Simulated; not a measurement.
VO2:

```
CELL_PARAMETERS angstrom
2.51207 -1.53360 0.00000
2.51207 1.53360 0.00000
-1.55291 0.00000 4.80323
ATOMIC_POSITIONS crystal
V 0.00000 0.00000 0.00000
O 0.26167 0.26167 0.79892
O 0.73833 0.73833 0.20108
```

The cell comes from a database or a generator and needn't be the stable form of this composition.

- Program: an electronic-structure code
- Task: relaxation of cell and atoms
- Functional: BLYP
- Dispersion: D4
- Potentials or basis: built-in PAW
- Cutoff: 420 eV (not typed: the program's choice for these potentials)
- k mesh: 10 × 10 × 6
- Occupations: fermi-dirac, width 0.05 eV
- Spin: collinear spin, ferromagnetic start
- Starting moments: [2.0, 0.0, 0.0] μB

At the start: volume 12.34 Å³/atom.

Where does the relaxation end?

It ends after 14 steps and the volume is 10.73 Å³/atom (-13.0 %); space group R-3m (No. 166, to 0.05 Å); moment 1.00 μB per cell.

Step by step:
```csv
step,energy change (eV),largest force (eV/Å),volume (Å³)
1,0.0000,0.3904,37.01
2,-0.0718,0.2772,34.33
3,-0.1039,0.2414,32.07
4,-0.1052,0.3581,32.79
5,-0.1159,0.0426,32.58
6,-0.1175,0.0253,32.70
7,-0.1183,0.0069,32.70
8,-0.1185,0.0005,32.69
9,-0.1066,0.0040,32.69
10,-0.1105,0.0025,32.25
11,-0.1103,0.0006,32.27
12,-0.1081,0.0001,32.27
13,-0.1086,0.0002,32.20
14,-0.1081,0.0002,32.20
```

Final structure:
```
V O
1.0
     2.51801   -1.45393   -0.03244
     2.51801    1.45393   -0.03244
    -1.61859    0.00000    4.41835
V O
1 2
Direct
  0.00000 0.00000 0.00000
  0.25937 0.25937 0.77769
  0.74063 0.74063 0.22231
```

Caveat: the plane-wave basis is chosen anew once the cell has moved, so the energies of steps on either side of that aren't comparable; the pressure holds a Pulay correction of +1.0 GPa for the finite cutoff; the PAW data sets come from PBE, with cores solved anew for the run's functional, which leaves a small shift of forces and pressure.

The BLYP+D4 cell relaxation behind this (3 atoms in its input) took 1.7 min (wall time) on 2 threads of Arm Neoverse V1, with a peak memory of 0.47 GiB. Launch command: `dft run input.yaml --threads 2 --pin off --max-ram 5120MiB --backend cpu --events-out ev --progress --plain --runs-dir out`. The host was shared, and the program was a development build.
